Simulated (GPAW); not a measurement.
Cu:

```
Cu
1.0
     0.00000    1.80750    1.80750
     1.80750    0.00000    1.80750
     1.80750    1.80750    0.00000
Cu
1
Direct
  0.00000 0.00000 0.00000
```

| Property | Result |
| --- | --- |
| Program | GPAW 26.7.0 |
| Task | relaxation of cell and atoms |
| Functional | RPBE |
| Dispersion | D3(BJ) |
| Potentials or basis | the program's PAW data sets (release 1.2.1) made for this functional |
| Cutoff | 600 eV |
| Basis | pw |
| k mesh | 13 × 13 × 13 |
| Occupations | fermi-dirac, width 0.05 eV |
| Spin | no spin polarisation |

At the start: pressure -30.9 GPa; volume 11.81 Å³/atom.

Q: How do energy, volume and symmetry change on relaxing?

A: Over 5 steps the energy falls by 219.9 meV/atom and the volume is 9.86 Å³/atom (-16.5 %); space group Fm-3m (No. 225, to 0.05 Å).

Step by step:
| step | energy change (eV) | largest force (eV/Å) | pressure (GPa) | volume (Å³) |
| --- | --- | --- | --- | --- |
| 1 | 0.0000 | 0.0000 | -30.86 | 11.81 |
| 2 | -0.1698 | 0.0000 | -17.80 | 10.71 |
| 3 | -0.2150 | 0.0000 | 6.45 | 9.63 |
| 4 | -0.2199 | 0.0000 | -0.69 | 9.88 |
| 5 | -0.2199 | 0.0000 | -0.02 | 9.86 |

Final structure:
```xyz
1
Lattice="0.0000 1.7018 1.7018 1.7018 0.0000 1.7018 1.7018 1.7018 0.0000" Properties=species:S:1:pos:R:3 pbc="T T T"
Cu    0.0000    0.0000    0.0000
```

Caveat: with this Cu data set, volumes or pressures lay over 1.5 % or 2 GPa off other programs in two to four cells of ten; the real-space grid changes only in steps as the cell moves; the volume moved by over 15 % at a fixed basis, so the end points are rough; the volume moved by -17 % from the deposited cell, more than functionals usually miss; pairwise dispersion overbinds metals, which lowers pressure and volume.

The RPBE+D3(BJ) cell relaxation behind this took 44 s (wall time) on one thread of Arm Neoverse V1. The host was shared with other jobs, which can slow a run.
